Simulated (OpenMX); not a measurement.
# HgSe (F-43m) in OpenMX: notebook, part 2 of 2

OpenMX 3.8.5. The steps go on from the part before.

## Step 3: Single point, LDA, 28.07 Å³/atom

Input file HgSe.dat:

```
System.CurrrentDirectory             ./
System.Name                          HgSe
DATA.PATH                            ./DFT_DATA13
level.of.stdout                      1
level.of.fileout                     0
Species.Number                       2
<Definition.of.Atomic.Species
  Hg  Hg8.0-s3p2d2f1         Hg_CA13
  Se  Se7.0-s3p2d2           Se_CA13
Definition.of.Atomic.Species>

Atoms.Number                         2
Atoms.SpeciesAndCoordinates.Unit     FRAC
<Atoms.SpeciesAndCoordinates
    1  Hg    0.0000000000    0.0000000000    0.0000000000   9.000  9.000
    2  Se    0.7500000000    0.7500000000    0.7500000000   3.000  3.000
Atoms.SpeciesAndCoordinates>

Atoms.UnitVectors.Unit               Ang
<Atoms.UnitVectors
     0.0000000000    3.0390000000    3.0390000000
     3.0390000000    0.0000000000    3.0390000000
     3.0390000000    3.0390000000    0.0000000000
Atoms.UnitVectors>

scf.XcType                           LDA
scf.SpinPolarization                 off
scf.ElectronicTemperature            580.226
scf.energycutoff                     500.0
scf.maxIter                          100
scf.EigenvalueSolver                 band
scf.Kgrid                            9 9 9
scf.Mixing.Type                      rmm-diisk
scf.Init.Mixing.Weight               0.05
scf.Min.Mixing.Weight                0.001
scf.Max.Mixing.Weight                0.3
scf.Mixing.History                   25
scf.Mixing.StartPulay                8
scf.criterion                        1.0e-8
MD.Type                              nomd
```

Potentials or basis: OpenMX 2013 LDA set, Hg8.0-s3p2d2f1, Se7.0-s3p2d2, fixed grid of 48 × 48 × 48 points.

The run is started by

```sh
openmx HgSe.dat -nt 1 > HgSe.std
```

Results (log left out):

- Free energy: -3736.7198 eV
- Band gap on the k mesh: none (metal or under the smearing width)
- Mulliken charges: Hg +0.13; Se -0.13 e

Caveat: Mulliken charges move with the basis; the basis of atomic orbitals isn't converged, which shifts pressures, moduli and gaps.

## Step 4: Single point, LDA, 27.51 Å³/atom (volume scaled by 0.98)

HgSe.dat: that of step 3 with these lines changed.

```diff
@@ -20,5 +20,5 @@
 <Atoms.UnitVectors
-     0.0000000000    3.0390000000    3.0390000000
-     3.0390000000    0.0000000000    3.0390000000
-     3.0390000000    3.0390000000    0.0000000000
+     0.0000000000    3.0186034123    3.0186034123
+     3.0186034123    0.0000000000    3.0186034123
+     3.0186034123    3.0186034123    0.0000000000
 Atoms.UnitVectors>
@@ -28,3 +28,2 @@
 scf.ElectronicTemperature            580.226
-scf.energycutoff                     500.0
 scf.maxIter                          100
@@ -40 +39,3 @@
 MD.Type                              nomd
+scf.Ngrid                            48 48 48
+scf.energycutoff                     500.0
```

The run is started by

```sh
openmx HgSe.dat -nt 1 > HgSe.std
```

The run converged. Its results:

```
Free energy            : -3736.7112 eV
Band gap on the k mesh : none (metal or under the smearing width)
Mulliken charges       : Hg +0.13; Se -0.13 e
```

Caveat: Mulliken charges move with the basis; the basis of atomic orbitals isn't converged, which shifts pressures, moduli and gaps.

## Step 5: Single point, LDA, 28.63 Å³/atom (volume scaled by 1.02)

HgSe.dat: that of step 4 with these lines changed.

```diff
@@ -20,5 +20,5 @@
 <Atoms.UnitVectors
-     0.0000000000    3.0186034123    3.0186034123
-     3.0186034123    0.0000000000    3.0186034123
-     3.0186034123    3.0186034123    0.0000000000
+     0.0000000000    3.0591264144    3.0591264144
+     3.0591264144    0.0000000000    3.0591264144
+     3.0591264144    3.0591264144    0.0000000000
 Atoms.UnitVectors>
```

The run is started by

```sh
openmx HgSe.dat -nt 1 > HgSe.std
```

The run converged. Its results:

```yaml
Free_energy: -3736.7204 eV
Band_gap_on_the_k_mesh: none (metal or under the smearing width)
Mulliken_charges: Hg +0.13; Se -0.13 e
```

Caveat: Mulliken charges move with the basis; the basis of atomic orbitals isn't converged, which shifts pressures, moduli and gaps.

## Step 6: Single point, LDA, 26.94 Å³/atom (volume scaled by 0.96)

HgSe.dat: that of step 5 with these lines changed.

```diff
@@ -20,5 +20,5 @@
 <Atoms.UnitVectors
-     0.0000000000    3.0591264144    3.0591264144
-     3.0591264144    0.0000000000    3.0591264144
-     3.0591264144    3.0591264144    0.0000000000
+     0.0000000000    2.9979273976    2.9979273976
+     2.9979273976    0.0000000000    2.9979273976
+     2.9979273976    2.9979273976    0.0000000000
 Atoms.UnitVectors>
```

Potentials or basis: OpenMX 2013 LDA set, Hg8.0-s3p2d2f1, Se7.0-s3p2d2, fixed grid of 48 × 48 × 48 points.

The run is started by

```sh
openmx HgSe.dat -nt 1 > HgSe.std
```

Results (log left out):

* Free energy: -3736.6932 eV
* Band gap on the k mesh: none (metal or under the smearing width)
* Mulliken charges: Hg +0.13; Se -0.13 e

Caveat: Mulliken charges move with the basis; the basis of atomic orbitals isn't converged, which shifts pressures, moduli and gaps.

## Step 7: Single point, LDA, 29.19 Å³/atom (volume scaled by 1.04)

HgSe.dat: that of step 6 with these lines changed.

```diff
@@ -20,5 +20,5 @@
 <Atoms.UnitVectors
-     0.0000000000    2.9979273976    2.9979273976
-     2.9979273976    0.0000000000    2.9979273976
-     2.9979273976    2.9979273976    0.0000000000
+     0.0000000000    3.0789914282    3.0789914282
+     3.0789914282    0.0000000000    3.0789914282
+     3.0789914282    3.0789914282    0.0000000000
 Atoms.UnitVectors>
```

The run is started by

```sh
openmx HgSe.dat -nt 1 > HgSe.std
```

It converged, with:

| Quantity | Value |
| --- | --- |
| Free energy | -3736.7136 eV |
| Band gap on the k mesh | none (metal or under the smearing width) |
| Mulliken charges | Hg +0.13; Se -0.13 e |

Caveat: Mulliken charges move with the basis; the basis of atomic orbitals isn't converged, which shifts pressures, moduli and gaps.

## Step 8: Single point, LDA, 26.38 Å³/atom (volume scaled by 0.94)

HgSe.dat: that of step 7 with these lines changed.

```diff
@@ -20,5 +20,5 @@
 <Atoms.UnitVectors
-     0.0000000000    3.0789914282    3.0789914282
-     3.0789914282    0.0000000000    3.0789914282
-     3.0789914282    3.0789914282    0.0000000000
+     0.0000000000    2.9769621844    2.9769621844
+     2.9769621844    0.0000000000    2.9769621844
+     2.9769621844    2.9769621844    0.0000000000
 Atoms.UnitVectors>
```

The run is started by

```sh
openmx HgSe.dat -nt 1 > HgSe.std
```

It converged, with:

```yaml
Free_energy: -3736.6651 eV
Band_gap_on_the_k_mesh: none (metal or under the smearing width)
Mulliken_charges: Hg +0.13; Se -0.13 e
```

Caveat: Mulliken charges move with the basis; the basis of atomic orbitals isn't converged, which shifts pressures, moduli and gaps.

## Step 9: Single point, LDA, 29.75 Å³/atom (volume scaled by 1.06)

HgSe.dat: that of step 8 with these lines changed.

```diff
@@ -20,5 +20,5 @@
 <Atoms.UnitVectors
-     0.0000000000    2.9769621844    2.9769621844
-     2.9769621844    0.0000000000    2.9769621844
-     2.9769621844    2.9769621844    0.0000000000
+     0.0000000000    3.0986033673    3.0986033673
+     3.0986033673    0.0000000000    3.0986033673
+     3.0986033673    3.0986033673    0.0000000000
 Atoms.UnitVectors>
```

Potentials or basis: OpenMX 2013 LDA set, Hg8.0-s3p2d2f1, Se7.0-s3p2d2, fixed grid of 48 × 48 × 48 points.

The run is started by

```sh
openmx HgSe.dat -nt 1 > HgSe.std
```

Results (log left out):

```yaml
Free_energy: -3736.7002 eV
Band_gap_on_the_k_mesh: none (metal or under the smearing width)
Mulliken_charges: Hg +0.13; Se -0.13 e
```

Caveat: Mulliken charges move with the basis; the basis of atomic orbitals isn't converged, which shifts pressures, moduli and gaps.

## Step 10: Equation of state, LDA

Potentials or basis: OpenMX 2013 LDA set, Hg8.0-s3p2d2f1, Se7.0-s3p2d2, fixed grid of 48 × 48 × 48 points.

No new run: the results of the series are fitted here.

Results:

- Equilibrium volume: 28.38 Å³/atom
- Bulk modulus: 56 GPa
- Pressure derivative of the bulk modulus: 4.6

Energy against volume, from the lowest point:
| volume (Å³/atom) | energy (meV/atom) |
| --- | --- |
| 26.383 | 27.65 |
| 26.944 | 13.57 |
| 27.505 | 4.61 |
| 28.067 | 0.28 |
| 28.628 | 0.00 |
| 29.189 | 3.40 |
| 29.751 | 10.11 |

Caveat: volumes in these bases differ from converged ones by about 1 %, for some elements by several; the basis of atomic orbitals isn't converged, which shifts pressures, moduli and gaps. The run has no spin-orbit coupling, so splittings on Hg are missing.

## Step 11: How close it comes

Step 10. A measured bulk modulus of HgSe is 51.6 GPa (quoted in “The pseudo-binary mercury chalcogenide alloy HgSe0.7S0.3 at high pressure: a mechanism of the zinc blende/cinnabar reconstructive phase transition”, 2002, arxiv:cond-mat/0209548); the calculated 56 GPa misses it by +7.6 %. The fit is for a static lattice scaled at fixed shape and fixed fractional positions.
